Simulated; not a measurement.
## How much do the gradients of Sr3V2O8 depend on the method?

Cell: an entry of the Crystallography Open Database (COD), ions relaxed with PBE at fixed cell.

Space group R-3m:H (No. 166); a = 5.6214, c = 20.0997 Å, γ = 120.00°.

| site | Wyckoff | site symmetry | x | y | z |
| --- | --- | --- | --- | --- | --- |
| Sr1 | 3a | -3m | 0.0000 | 0.0000 | 0.0000 |
| Sr2 | 6c | 3m | 0.0000 | 0.0000 | 0.7981 |
| V | 6c | 3m | 0.0000 | 0.0000 | 0.5940 |
| O6 | 6c | 3m | 0.0000 | 0.0000 | 0.6785 |
| O8 | 18h | .m | 0.1665 | 0.8335 | 0.5652 |

One atom of each set is listed; the run and its k-mesh use a cell of 13 atoms with edges of 7.44, 7.44, 7.44 Å.

First run. Level of theory: DFT, PBE, plane waves and PAW, scalar-relativistic, 420 eV cutoff, Γ-centred 5×5×5 k-points, Fermi–Dirac smearing 0.02 eV.

```json
{"site": "Sr1", "V_zz (10²¹ V/m²)": "-11.92", "η": "0.00"}
{"site": "Sr2", "V_zz (10²¹ V/m²)": "-10.06", "η": "0.00"}
{"site": "V", "V_zz (10²¹ V/m²)": "-0.81", "η": "0.00"}
{"site": "O6", "V_zz (10²¹ V/m²)": "0.70", "η": "0.00"}
{"site": "O8", "V_zz (10²¹ V/m²)": "-1.83", "η": "0.17"}
```

Second run. The same atoms and settings, except that the functional is PBEsol.

(1) Given the first result, estimate the second.

Results:

(1) 

| site | V_zz | η | change of V_zz |
| --- | --- | --- | --- |
| Sr1 | -11.58 | 0.00 | +0.34 |
| Sr2 | -9.94 | 0.00 | +0.12 |
| V | -0.82 | 0.00 | -0.01 |
| O6 | 0.49 | 0.00 | -0.21 |
| O8 | -1.76 | 0.01 | +0.07 |

The largest change of V_zz is on Sr1, from -11.92 to -11.58. In per cent, |V_zz| changes by -3 to -1 on Sr, +2 on V, -31 to -4 on O (all sites that start above 0.5). Where |V_zz| stays above 0.1, η moves most on O8, from 0.17 to 0.01.

Without spin–orbit coupling (the program notes it for Sr) the gradients can shift by some per cent, and by up to a factor of two, as the program warns. The database entry as given showed forces above 3 eV/Å or a pressure above 30 GPa, though relaxing it moves no atom far.

Run times: of two timed runs behind this (inputs of 13 atoms), the shorter took 24 s of wall time and the longer 94 s, on one thread of Intel Xeon Platinum 8259CL (Skylake/Cascade Lake). Launch command: `dft run input.yaml --threads 1 --pin off --max-ram 2560MiB --backend cpu --events-out ev --progress --plain --runs-dir out`. The hosts were shared with other jobs. The program was a development build.
